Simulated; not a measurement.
The system is YSi.

```
Y Si
1.0
     2.14330   -5.28377    0.00000
     2.14330    5.28377    0.00000
     0.00000    0.00000    3.83365
Y Si
2 2
Direct
  0.85937 0.14063 0.25000
  0.14063 0.85937 0.75000
  0.57552 0.42448 0.25000
  0.42448 0.57552 0.75000
```

The cell is a database's computed one.

Below is the output of the program for this cell. Logs are shortened: lines on timing, memory, paths and dates and some standing lists are left out, and cuts for length are marked.

```text
Warning: RAYON_NUM_THREADS=2 ignored (pool sized by the plan → 2); use --threads N
Engine: dft, x86_64-unknown-linux-gnu
Pseudopotentials: kind: paw
Pseudopotential: Y, paw, valence charge 11, recommended cutoff 420 eV (normal), Y.paw
Pseudopotential: Si, paw, valence charge 4, recommended cutoff 420 eV (normal), Si.paw
Functional definition: PBE
  parameter kappa = 0.804
  parameter beta = 0.06672455060314922
  exchange = pbe_x(kappa = kappa, mu = beta*pi^2/3)
  correlation = pbe_c(beta = beta)
Crystal: 4 atoms, lattice volume = 86.830 Å³
Basis set: ecut = 420 eV, 1711 PW (Γ), exchange–correlation on 80×80×54 points (8 copies of the dense FFT grid, shifted against one another)
Bands: 19, of which v1, the nominal top of the filled ones, is band 15 counted from 1 (14 counted from 0)
Symmetry: 8 space group operations
Space group: Cmcm (ITA 63), of the structure as read, at distance tolerance 4.4e-5 Å
k-points: 64 of 343
Non-local potential: Y, projectors of the file, l = 0: 3, l = 1: 2, l = 2: 2, l = 3: 1
Non-local potential: Si, projectors of the file, l = 0: 2, l = 1: 2, l = 2: 2
PAW form: soft (Blöchl's): semilocal exchange-correlation on the pseudo side does not see the compensation charge
PAW one-centre angular grid: Y, 590 points (default); XC on 64 Gauss nodes
PAW one-centre angular grid: Si, 110 points (default); XC on 64 Gauss nodes
Initial density: superposition of atomic densities (neutral atoms: chi_scale 0, normalization atom), corrected by the library's trained network
Initial wavefunctions: pseudopotential atomic-orbital guess
Functional: x = pbe(κ = 0.804, μ = 0.2195149727645171), c = pbe(β = 0.06672455060314922)
SCF iter   1: F=—  HF=-8972.391405 eV  |F-HF|=—  |Δ(HF+E_count)|=         —  Δρ=1.88e-3  dr2=3.15e-3  ethr=1.77e-3  ⟨swp⟩=6.1  Hψ=6465  notcnv=0
preconditioner: auto → Kerker (q_TF=auto, 2.285 Å⁻¹)  [metal: Δε(μ)=0.002 eV  Ē_g=5.570 eV  σ=0.023 eV  W_gap=0.05  n_scr=20 (ndim 8)  ℏωp=14.9 eV  f_vac=0.000  D(μ)=2.80/eV (n_scr^D=26)]
SCF iter   2: F=—  HF=-8972.390512 eV  |F-HF|=—  |Δ(HF+E_count)|=   8.93e-4  Δρ=1.13e-3  dr2=1.10e-3  ethr=1.05e-5  ⟨swp⟩=2.0  Hψ=2439  notcnv=0  defer=1
SCF iter   3: F=—  HF=-8972.390674 eV  |F-HF|=—  |Δ(HF+E_count)|=   1.62e-4  Δρ=2.08e-4  dr2=8.04e-5  ethr=3.66e-6  ⟨swp⟩=2.6  Hψ=1801  notcnv=0  defer=1
SCF iter   4: F=—  HF=-8972.390669 eV  |F-HF|=—  |Δ(HF+E_count)|=   5.35e-6  Δρ=8.42e-5  dr2=1.14e-5  ethr=2.68e-7  ⟨swp⟩=2.7  Hψ=1891  notcnv=0  defer=1
SCF iter   5: F=—  HF=-8972.390667 eV  |F-HF|=—  |Δ(HF+E_count)|=   1.61e-6  Δρ=1.31e-5  dr2=2.61e-7  ethr=3.80e-8  ⟨swp⟩=2.2  Hψ=1663  notcnv=0  defer=1
SCF iter   6: F=-8972.390667 eV  HF=-8972.390667 eV  |F-HF|=1.12e-9  |Δ(HF+E_count)|=   1.83e-8  Δρ=2.19e-6  dr2=3.08e-9  ethr=3.33e-10  ⟨swp⟩=9.5  Hψ=8108  notcnv=0
SCF 1 converged in 6 iterations: F = -8972.390667 eV  dr2 = 3.08e-9
  greatest PAW one-centre occupation: 0.993 electrons in one spin orbital (limit 2), on the Y atom at site 1 (counted from 0), in its partial waves of l = 0
SCF converged after 6 iterations
Free energy (F): -8972.390667 eV
Harris-Foulkes:  -8972.390667 eV  (|F-HF|=1.12e-9)
Internal energy: -8972.389952 eV  (E = F + TS)
E sigma→0 (E₀):  -8972.390310 eV
Entropy (-TS):   -0.000715 eV (-0.179 meV/atom)
Fermi energy:    10.527329 eV
--- Per-component energies (eV) ---
  E_band       = -174.210401
  E_kinetic    = 694.406997
  E_local      = -1188.305464  (includes V_loc(G=0)·N_el)
  E_nonlocal   = 150.519820
  E_hartree    = 387.887245
  E_xc         = -459.827837
  E_vxc        = -495.466517  (∫ρ·V_xc dr)
  E_paw        = -6676.050137  (= ΣΔE_a)
  E_vpaw       = -111.140021  (= ΣTr[D̂ρ^β])
  E_aug_tail   = 0.000018  (compensation charges beyond the density's cutoff)
  E_ewald      = -1881.020594
  E_smearing   = -0.000715  (= −TS)
  E_closure    = -0.000000  (closes the sum)
  Σ components = -8972.390667   (vs F -8972.390667, Δ=0.00e0)
--- Forces (eV/Å), atoms counted from 1 ---
  atom   1  Y      0.00000000    -0.06140641     0.00000000
  atom   2  Y      0.00000000     0.06140641     0.00000000
  atom   3  Si     0.00000000    -0.06419290     0.00000000
  atom   4  Si     0.00000000     0.06419290     0.00000000
  max |Σ_I F_I| component: 0.00e0 eV/Å
--- Stress (GPa, compression-positive) ---
       -0.055641       0.000000       0.000000
        0.000000      -0.313716       0.000000
        0.000000       0.000000       0.392327
  P = ⅓ Tr σ = 0.0077 GPa (0.077 kbar)
--- Band table (eV; the first three rows and the last of 64) ---
  k-point 0: bands = ["-31.7662", "-31.7069", "-12.0235", "-11.8329", "-11.7698", "-11.7563", "-11.6196", "-11.5962", "0.0890", "4.5034", "7.6724", "8.1217", "8.8237", "9.2285", "10.6993", "11.2342", "12.2515", "13.0672", "13.0732"]
  k-point 1: bands = ["-31.7614", "-31.7079", "-12.0007", "-11.8248", "-11.7967", "-11.7558", "-11.6415", "-11.6364", "0.3044", "4.5621", "7.4870", "7.8502", "8.1034", "10.2678", "10.4296", "10.5222", "11.9414", "12.7753", "13.0664"]
  k-point 2: bands = ["-31.7489", "-31.7119", "-11.9382", "-11.8517", "-11.8046", "-11.7566", "-11.7461", "-11.6853", "0.9280", "4.2680", "6.6008", "8.0951", "8.2568", "9.3722", "9.6721", "10.4782", "12.2536", "12.6230", "13.2286"]
  k-point 63: bands = ["-31.7285", "-31.7254", "-12.0271", "-12.0076", "-11.7930", "-11.7537", "-11.6598", "-11.6401", "2.1523", "3.3493", "6.1495", "7.2518", "8.6479", "9.0140", "10.0959", "10.6597", "11.7586", "12.4002", "12.5533"]
```

Task: What input gives this log?

Result: Single point with PBE, no spin polarisation. The files as run (others can give the same):

input.yaml
```yaml
crystal:
  lattice:
    - [2.1432990152, -5.2837738283, 0.0]
    - [2.1432990152, 5.2837738283, 0.0]
    - [0.0, 0.0, 3.83365494]
  atoms:
    - { symbol: "Y", position: [0.85937218, 0.14062782, 0.25] }
    - { symbol: "Y", position: [0.14062782, 0.85937218, 0.75] }
    - { symbol: Si, position: [0.57552388, 0.42447612, 0.25] }
    - { symbol: Si, position: [0.42447612, 0.57552388, 0.75] }
hamiltonian:
  xc: pbe
  pseudopotentials: { kind: paw }
kpoints:
  mp_grid: { grid: [7, 7, 7] }
scf:
  occupations: { method: gaussian, width: 0.023 }
output:
  forces: true
  stress: true
  eigenvalues: true
  write_density: true
  write_potential: true
  elf: true
  volumetric_format: npy
```

Potentials or basis: built-in PAW.
Command:
```console
$ dft run input.yaml --threads 2 --pin off --max-ram 5632MiB --backend cpu --events-out ev --progress --plain --runs-dir out
```

Timing: the PBE single point behind this (4 atoms in its input) needed 4 s of wall time on 2 threads of Intel Xeon Platinum 8259CL (Skylake/Cascade Lake), with a peak memory of 0.46 GiB. The host was shared with other jobs. The program was a development build.
